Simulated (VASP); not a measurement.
# TlBr (Fm-3m) in VASP: further runs, part 2 of 2

VASP 6.6.1. The steps go on from the part before.

### Step 3. Single point, LDA

File INCAR:

```
  PREC = Accurate
  ENCUT = 520
  EDIFF = 1E-7
  ISMEAR = 0
  SIGMA = 0.02
  LREAL = F
  LASPH = T
  NELM = 80
  ALGO = Normal
  ISIF = 2
  LWAVE = F
  LCHARG = F
  GGA = CA
  NBANDS = 17
```

File KPOINTS:

```
regular mesh
0
Gamma
  8 8 8
```

File POSCAR:

```
TlBr
1.0
    0.0000000000      3.2120505860      3.2120505860
    3.2120505860      0.0000000000      3.2120505860
    3.2120505860      3.2120505860      0.0000000000
Tl Br
1 1
Direct
    0.0000000000      0.0000000000      0.0000000000
    0.5000000000      0.5000000000      0.5000000000
```

Potentials or basis: VASP PAW LDA potentials, release 64 (Tl_d, Br).

Run with:

```
> cat potpaw_LDA.64/Tl_d/POTCAR potpaw_LDA.64/Br/POTCAR > POTCAR
> mpirun -np 1 vasp_std > vasp.out
```

OUTCAR:

```text
PREC = Accurate
   ENCUT = 520
   EDIFF = 1E-7
   ISMEAR = 0
   LREAL = F
   LASPH = T
   NELM = 80
   ISIF = 2
   GGA = CA

 ion  position               nearest neighbor table
   1  0.000  0.000  0.000-   2 3.21   2 3.21   2 3.21   2 3.21   2 3.21   2 3.21
   2  0.500  0.500  0.500-   1 3.21   1 3.21   1 3.21   1 3.21   1 3.21   1 3.21

  LATTYP: Found a face centered cubic cell.
 ALAT       =     6.4241011720

  Lattice vectors:

 A1 = (   0.0000000000,   3.2120505860,   3.2120505860)
 A2 = (   3.2120505860,   0.0000000000,   3.2120505860)
 A3 = (   3.2120505860,   3.2120505860,   0.0000000000)

Analysis of symmetry for initial positions (statically):
=====================================================================
 Subroutine PRICEL returns:
 Original cell was already a primitive cell.

 Routine SETGRP: Setting up the symmetry group for a
 face centered cubic supercell.

 Subroutine GETGRP returns: Found 48 space group operations
 (whereof 48 operations were pure point group operations)
 out of a pool of 48 trial point group operations.

The static configuration has the point symmetry O_h .

Analysis of symmetry for dynamics (positions and initial velocities):
=====================================================================
 Subroutine PRICEL returns:
 Original cell was already a primitive cell.

 Routine SETGRP: Setting up the symmetry group for a
 face centered cubic supercell.

 Subroutine GETGRP returns: Found 48 space group operations
 (whereof 48 operations were pure point group operations)
 out of a pool of 48 trial point group operations.

The dynamic configuration has the point symmetry O_h .

 Subroutine INISYM returns: Found 48 space group operations
 (whereof 48 operations are pure point group operations),
 and found     1 'primitive' translations

----------------------------------------------------------------------------------------

[... 111 lines left out ...]
     AMIX     =   0.40;   BMIX     =  1.00
     AMIX_MAG =   1.60;   BMIX_MAG =  1.00
  volume/ion in A,a.u.               =      33.14       223.64
  Fermi-wavevector in a.u.,A,eV,Ry     =   1.098059  2.075031 16.405010  1.205734
  Thomas-Fermi vector in A             =   2.234430
   LORBIT       =      0    0 simple, 1 ext, 2 COOP (PROOUT), +10 PAW based schemes
   GGA     = CA    functional components
   LHFCALC =     F    Hartree Fock is set to
   AEXX    =    0.0000 exact exchange contribution
   IVDW    =     0    specifies the selected vdW correction
   LEPSILON=     F    determine dielectric tensor
   LRPA    =     F    only Hartree local field effects (RPA)
 non-spin polarized calculation
 Gauss-broadening in eV      SIGMA  =   0.02
  energy-cutoff  :      520.00
  volume of cell :       66.28
 maximum number of plane-waves:      1812
 NGX is ok and might be reduce to    36
   NGX = 17   NGY = 17   NGZ = 17

 number of electron      20.0000004 magnetization

 Free energy of the ion-electron system (eV)
  ---------------------------------------------------
  ext. energy  EPLUGINS =         0.00000000
  ---------------------------------------------------
  free energy    TOTEN  =        -6.51862540 eV

  energy without entropy =       -6.51862540  energy(sigma->0) =       -6.51862540

 E-fermi :   2.5883     XC(G=0):  -9.0218

 val. band max:        2.4311876441   @ k =   0.5000   0.0000   0.0000
 cond. band min:       3.8988985112   @ k =   0.5000   0.0000   0.0000
 fundamental gap:      1.4677108671
 Fermi energy:         2.5883035087

 k-point     1 :       0.0000    0.0000    0.0000
  band No.  band energies     occupation
      1     -12.1435      2.00000
      2      -7.8479      2.00000
      3      -7.8479      2.00000
      4      -7.8475      2.00000
      5      -7.8475      2.00000
      6      -7.8475      2.00000
[... 457 lines left out ...]
      4      -7.8399      2.00000
      5      -7.7958      2.00000
      6      -7.7856      2.00000
[... 9 lines left out ...]
     16      13.6544      0.00000
     17      13.7469      0.00000

 [... further k-points ...]

------------------------ aborting loop because EDIFF is reached ----------------------------------------

  FORCE on cell =-STRESS in cart. coord.  units (eV):
  Direction    XX          YY          ZZ          XY          YZ          ZX
  --------------------------------------------------------------------------------------
  -------------------------------------------------------------------------------------
  Total        0.0006047      0.0006047      0.0006047     -0.0000000      0.0000000     -0.0000000
  in kB        0.0146163      0.0146163      0.0146163     -0.0000000      0.0000000     -0.0000000
  external PRESSURE =       0.0146163 kB  Pullay stress =       0.0000000 kB

 VOLUME and BASIS-vectors are now :
 -----------------------------------------------------------------------------
  energy-cutoff  :      520.00
  volume of cell :       66.28
      direct lattice vectors                 reciprocal lattice vectors
     0.000000000  3.212050586  3.212050586    -0.155663800  0.155663800  0.155663800
     3.212050586  0.000000000  3.212050586     0.155663800 -0.155663800  0.155663800
     3.212050586  3.212050586  0.000000000     0.155663800  0.155663800 -0.155663800

 POSITION                                       TOTAL-FORCE (eV/Angst)
 -----------------------------------------------------------------------------------
      0.00000      0.00000      0.00000        -0.000000      0.000000     -0.000000
      3.21205      3.21205      3.21205         0.000000     -0.000000      0.000000
 -----------------------------------------------------------------------------------
    total drift:                                0.000000      0.000000      0.000000

  FREE ENERGIE OF THE ION-ELECTRON SYSTEM (eV)
  ---------------------------------------------------
  free  energy   TOTEN  =        -6.5186253959 eV

  energy  without entropy=       -6.5186253959  energy(sigma->0) =       -6.51862540
```

OSZICAR:

```text
N       E                     dE             d eps       ncg     rms          rms(c)
DAV:   1     0.961129308680E+02    0.96113E+02   -0.97716E+03  1010   0.101E+03
DAV:   2    -0.301619120781E+01   -0.99129E+02   -0.96387E+02  1238   0.223E+02
DAV:   3    -0.664959588642E+01   -0.36334E+01   -0.36245E+01  1133   0.372E+01
DAV:   4    -0.667367413459E+01   -0.24078E-01   -0.24077E-01  1291   0.352E+00
DAV:   5    -0.667393188185E+01   -0.25775E-03   -0.25774E-03  1232   0.344E-01    0.371E+00
DAV:   6    -0.653037480306E+01    0.14356E+00   -0.27271E-01  1086   0.242E+00    0.223E+00
DAV:   7    -0.651928698304E+01    0.11088E-01   -0.74372E-02  1125   0.111E+00    0.927E-01
DAV:   8    -0.651879959000E+01    0.48739E-03   -0.91816E-03  1112   0.574E-01    0.113E-01
DAV:   9    -0.651859565866E+01    0.20393E-03   -0.12294E-03  1178   0.191E-01    0.417E-02
DAV:  10    -0.651862500204E+01   -0.29343E-04   -0.12049E-04  1147   0.554E-02    0.174E-02
DAV:  11    -0.651862532492E+01   -0.32288E-06   -0.19257E-05  1190   0.233E-02    0.892E-03
DAV:  12    -0.651862541472E+01   -0.89802E-07   -0.23682E-06  1226   0.114E-02    0.345E-03
DAV:  13    -0.651862539587E+01    0.18852E-07   -0.29321E-07  1172   0.240E-03
   1 F= -.65186254E+01 E0= -.65186254E+01  d E =-.139129E-30
```

stdout:

```text
POSCAR found type information on POSCAR TlBr
 POSCAR found :  2 types and       2 ions
 scaLAPACK will be used
 LDA part: xc-table for (Slater(with rela. corr.)+CA(PZ))
 , standard interpolation
 POSCAR, INCAR and KPOINTS ok, starting setup
 FFT: planning ... GRIDC
 FFT: planning ... GRID_SOFT
 FFT: planning ... GRID
 WAVECAR not read
 entering main loop
```

Wall time 21 s (1 thread of Intel Xeon Platinum 8488C (Sapphire Rapids), shared host); peak memory 0.18 GiB.

What came out:

- Free energy: -6.5186 eV
- Pressure: 0.0 GPa
- Band gap on the k mesh: 1.47 eV, direct

Caveat: spin-orbit coupling is left out, which as a rule narrows the gap of such compounds by several tenths of an eV. A k mesh can miss the band edges.

### Step 4. Relaxation of cell and atoms, LDA

File INCAR:

```
SYSTEM = TlBr
  ALGO = Fast
  EDIFF = 1E-6
  EDIFFG = -0.005
  ENCUT = 600
  IBRION = 2
  ISIF = 3
  ISMEAR = 0
  LASPH = .True.
  LCHARG = .False.
  LREAL = .False.
  LWAVE = .False.
  NELM = 100
  NSW = 100
  PREC = Accurate
  SIGMA = 0.02
```

File KPOINTS:

```
k-points
0
Gamma
  8 8 8
  0 0 0
```

POSCAR is that of step 3.

Run with:

```
> cat potpaw_LDA.64/Tl_d/POTCAR potpaw_LDA.64/Br/POTCAR > POTCAR
> mpirun -np 1 vasp_std > vasp.out
```

It took 42 s on 1 thread of Intel Xeon Platinum 8488C (Sapphire Rapids), shared host; peak memory 0.2 GiB.

The run converged. Its results:

- Free energy: -6.5186 eV
- Relaxed volume: 33.20 Å³/atom
- Relaxed cell: a = 4.545 Å, b = 4.545 Å, c = 4.545 Å, α = 60.00°, β = 60.00°, γ = 60.00°
- Space group after relaxing (to 0.05 Å): Fm-3m (No. 225)
- Energy gained by relaxing: 0.0 meV/atom
- Ionic steps: 4
- Pressure after relaxing: 0.0 GPa
- Band gap on the k mesh: 1.48 eV, direct

Final structure:
```yaml
crystal:
  lattice:
    - [0.00000, 3.21387, 3.21387]
    - [3.21387, 0.00000, 3.21387]
    - [3.21387, 3.21387, 0.00000]
  atoms:
    - { symbol: Tl, position: [0.00000, 0.00000, 0.00000] }
    - { symbol: Br, position: [0.50000, 0.50000, 0.50000] }
```

Levels at points of the mesh, in eV from the valence-band top:
```csv
k point,band 8,band 9,band 10,band 11,band 12,band 13
"(0.00, 0.00, 0.00)",-2.22,-2.22,-2.22,6.16,6.16,6.16
"(0.50, 0.00, 0.00)",-1.98,-1.98,0.00,1.48,3.68,3.68
"(0.50, 0.50, 0.00)",-3.93,-2.89,-2.89,5.14,5.15,5.95
```

Caveat: spin-orbit coupling is left out, which as a rule narrows the gap of such compounds by several tenths of an eV. A k mesh can miss the band edges.

### Step 5. Overview

| task | cell | k mesh | cutoff (eV) | smearing | gap on the mesh (eV) | pressure (GPa) |
| --- | --- | --- | --- | --- | --- | --- |
| single point | the relaxed cell repeated 2 times | 6 × 6 × 4 | 520 | gaussian 0.05 eV | 1.47 | 0.0 |
| single point | as given | 8 × 8 × 8 | 520 | gaussian 0.02 eV | 1.47 | 0.0 |
| relaxation of cell and atoms | relaxed | 8 × 8 × 8 | 600 | gaussian 0.02 eV | 1.48 | 0.0 |

Alike in all rows: level LDA; potentials or basis VASP PAW LDA potentials, release 64 (Tl_d, Br); no spin polarisation.

Caveats: spin-orbit coupling is left out, which as a rule narrows the gap of such compounds by several tenths of an eV; the run breaks the cell's symmetry a little (some runs).

Total energies depend on the potentials used, so only differences within one code and one set of settings carry meaning.
